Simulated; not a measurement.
What a change of settings does to a run on Ti

The cell is the one relaxed in the Materials Project (mp-73), not relaxed further here; entries there can be hypothetical. The listed cell was then made from it by scaling, straining or moving an atom.

First run: DFT, r2SCAN, all-electron LAPW, scalar-relativistic.

Command: `dft run input.yaml --threads 1 --pin off --max-ram 2048MiB --backend cpu --events-out ev --progress --plain --runs-dir out` The run took 26 s on 1 thread of Arm Neoverse V2 (shared host).

```yaml
crystal:
  lattice:
    - [-1.6583343322, 1.6258179727, 1.6258179727]
    - [1.6258179727, -1.6583343322, 1.6258179727]
    - [1.6258179727, 1.6258179727, -1.6583343322]
  atoms:
    - { symbol: Ti, position: [0.0, 0.0, 0.0] }
kpoints:
  mp_grid: { grid: [18, 18, 18] }
scf:
  occupations: { method: fermi_dirac, width: 0.05 }
hamiltonian:
  xc: r2scan
  pseudopotentials: { kind: all_electron, lapw: { basis_error: 0.001 } }
output:
  forces: true
  stress: true
  eigenvalues: true
```

Result: converged; pressure 0.15 GPa; no gap on the k mesh; 7 SCF iterations.

The input is then changed:

```diff
@@ -9,5 +9,5 @@
   mp_grid: { grid: [18, 18, 18] }
 scf:
-  occupations: { method: fermi_dirac, width: 0.05 }
+  occupations: { method: methfessel_paxton, width: 0.005 }
 hamiltonian:
   xc: r2scan
@@ -17,3 +17,5 @@
   stress: true
   eigenvalues: true
+basis:
+  xc_grid: 2
```

Predict the outcome of the changed run.

It converged; energy at zero smearing -0.2 meV/atom from the first run; pressure 0.04 GPa; no gap on the k mesh; 7 SCF iterations.
